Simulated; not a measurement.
# A run on Ti$_{2}$AlC that went wrong

Intended: Ti$_{2}$AlC, PBE, plane waves and PAW. The input:

```yaml
crystal:
  lattice:
    - [3.0574483753, 0.0, 0.0]
    - [-1.5287241876, 2.6478279638, 0.0]
    - [0.0, 0.0, 13.68598019]
  atoms:
    - { symbol: Ti, position: [0.3333333333, 0.6666666667, 0.08401311] }
    - { symbol: Ti, position: [0.6666666667, 0.3333333333, 0.58401311] }
    - { symbol: Ti, position: [0.6666666667, 0.3333333333, 0.91598689] }
    - { symbol: Ti, position: [0.3333333333, 0.6666666667, 0.41598689] }
    - { symbol: Al, position: [0.3333333333, 0.6666666667, 0.75] }
    - { symbol: Al, position: [0.6666666667, 0.3333333333, 0.25] }
    - { symbol: C, position: [0.0, 0.0, 0.0] }
    - { symbol: C, position: [0.0, 0.0, 0.5] }
basis:
  ecutwfc: 420
kpoints:
  mp_grid: { grid: [12, 12, 4] }
hamiltonian:
  xc: pbe
  hubbard: { sites: [{ species: Al, l: d, u_eff: 4.0 }] }
scf:
  occupations: { method: gaussian, width: 0.1 }
output:
  forces: true
  stress: true
  eigenvalues: true
```

Command:

```bash
dft run input.yaml --threads 2 --pin off --max-ram 5120MiB --backend cpu --events-out ev --progress --plain --runs-dir out
```

The program printed:

```text
Error: inconsistent input (hamiltonian.hubbard.sites[].l, hamiltonian.hubbard.sites[].shell): the file of Al doesn't list 3d, and it can't be added: PBE doesn't bind the shell 3d of the free atom, whose level lies at +0.50 eV. Type an atom or ion with it (hamiltonian.pseudopotentials.projection_atoms), take another file or name another shell
```

Task: Which fault does the input hold?
A. A Hubbard U on a shell that the atom lacks
B. A cutoff meant in rydberg typed as eV
C. Cartesian positions typed as fractional ones
D. Plain mixing at a large step in a long cell
E. Lattice vectors converted from bohr twice

Result: A. The term needs an orbital to project on. The cure is the entry removed.

Mended input, as a difference:

```diff
 hamiltonian:
-  hubbard: { sites: [{ species: Al, l: d, u_eff: 4.0 }] }
```

The mended run converges, with a pressure of 1.09 GPa, a largest force of 0.136 eV/Å, no gap.

The mended run took 7.8 s on 2 threads of Intel(R) Xeon(R) Processor @ 2.70GHz, on a shared host, peak memory 0.54 GiB.